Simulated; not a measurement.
**MnAlGe: which magnetic order is lowest?**

```xyz
6
Lattice="3.9140 0.0000 0.0000 0.0000 3.9140 0.0000 0.0000 0.0000 5.9330" Properties=species:S:1:pos:R:3 pbc="T T T"
Mn    0.0000    0.0000    0.0000
Mn    1.9570    1.9570    0.0000
Al    1.9570    0.0000    4.3133
Al    0.0000    1.9570    1.6197
Ge    1.9570    0.0000    1.6612
Ge    0.0000    1.9570    4.2718
```

Computed with plane-wave PAW DFT: PBE, 420 eV cutoff, 8×8×5 Γ-centred mesh, fermi-dirac occupations of width 0.050 eV. The atoms are fixed and numbered as listed; spin is collinear, without spin-orbit coupling.

The cycle has several fixed points for this cell. Moments (μB):

```
state    Mn1   Mn2  other atoms together  size of the net moment a cell
    A   1.77  1.77                 -0.15                           3.49
    B  -2.10  2.10                  0.00                           0.00
    C   0.00  0.00                  0.00                           0.00
```

Site moments are taken in small spheres that don't touch (radius about 0.4 of the atom's shortest bond), so those of the magnetic atoms read low, and they needn't add up to the net moment. State C was run without spin polarisation.

Question: What is the order in energy at zero smearing?

Answer: State A (parallel moments) is lowest; B (antiparallel, compensated) lies 56 meV above it, C (without moments) lies 105 meV above it, all counted an atom of the cell.

Question: How much does the cell gain by forming moments?

Answer: 105 meV an atom of the cell, or 315 meV for each Mn atom, against state C, which has none. In a metal like this the level decides whether moments form at all, so this is no ordering energy.

The cell is that of a Crystallography Open Database entry, unchanged.

Caveats: only orders that fit this cell and collinear spins were tried, so the true order may need a larger cell or canted moments; atoms and cell are not relaxed, and each state would relax in its own way; the k mesh is coarse, so differences of a few meV are uncertain where a state is a metal; one start a pattern, so a lower state of the same pattern may exist; the atoms stand off equilibrium, with forces up to 0.9 eV/Å.
